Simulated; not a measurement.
**Cu3Pt: the effect of functional**

Cu3Pt:

```
Pt Cu
1.0
     3.65986    0.00000    0.00000
     0.00000    3.65986    0.00000
     0.00000    0.00000    3.65986
Pt Cu
1 3
Direct
  0.00000 0.00000 0.00000
  0.50000 0.50000 0.00000
  0.50000 0.00000 0.50000
  0.00000 0.50000 0.50000
```

The cell isn't the ideal one: volume scaled by 0.96.

Alike in all runs:

- Program: an electronic-structure code
- Task: single point
- Potentials or basis: all-electron LAPW, scalar-relativistic
- Cutoff: 280 eV (chosen from the basis error)
- Basis error allowed: 0.002 eV/atom
- k mesh: 7 × 7 × 7
- Occupations: fermi-dirac, width 0.05 eV
- Spin: no spin polarisation

One run gave: pressure -4.9 GPa. Which functional did it use?
A. LDA
B. r2SCAN
C. PBEsol

A.

```csv
functional,pressure (GPa)
LDA,-4.9
PBEsol,1.4
r2SCAN,4.2
```

Run times: 3 timed runs behind this (inputs of 4 atoms) took 19 to 24 s of wall time each, on 2 threads of Intel Xeon Platinum 8375C (Ice Lake). The hosts were shared with other jobs. The program was a development build.
